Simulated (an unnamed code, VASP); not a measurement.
GaSb: VASP beside the unnamed code

```
Sb Ga
1.0
     0.06118    3.05900    3.05900
     3.05900    0.06118    3.05900
     3.12018    3.12018    0.00000
Sb Ga
1 1
Cartesian
  4.6803 4.6803 4.5885
  0.0000 0.0000 0.0000
```

Change from the starting cell: strain = 0.04.

Alike in both runs: task single point; functional PBE; k mesh 8 × 8 × 8; occupations fermi-dirac, width 0.05 eV; no spin polarisation.

|  | VASP | unnamed code |
| --- | --- | --- |
| version | VASP 6.6.1 | unnamed code |
| potentials or method | VASP PAW PBE potentials, release 64 (Sb, Ga_d) | unnamed-code PAW |
| plane-wave cutoff (eV) | 520 | 420 |
| valence electrons in the cell | 18 | 28 |

```tsv
	VASP	unnamed code	unnamed code less VASP
gap on the k mesh at the Fermi level (eV)	0.06	0.06	-0.001
least direct gap on the mesh (eV)	0.06	0.06	-0.001
pressure (GPa)	2.5	2.5	-0.07
largest component of the traceless stress (GPa)	2.35	2.34	-0.006
rms of the force components (eV/Å)	0.178	0.176	-0.0020
```

Atom by atom the forces differ by 0.002 eV/Å (rms over components). The two sets of potentials don't hold the same shells in valence.

Caveats: spin-orbit coupling is left out, which moves the levels of the heavy elements. A k mesh can miss the band edges.

Time and hardware:

|  | VASP | unnamed code |
| --- | --- | --- |
| wall time | not given | 4.2 s |
| run on | 1 core | 2 threads |
| processor | Intel Xeon 6975P-C (Granite Rapids) | Intel Xeon 6975P-C (Granite Rapids) |
| launch command | `mpirun -np 1 vasp_std > vasp.out` | `dft run input.yaml --threads 2 --pin off --max-ram 5632MiB --backend cpu --events-out ev --progress --plain --runs-dir out` |

Each time is that of a single run on a host shared with other jobs, which can slow it. A time includes anything else that the run computed. The unnamed code was a development build. These times show the scale of the cost.
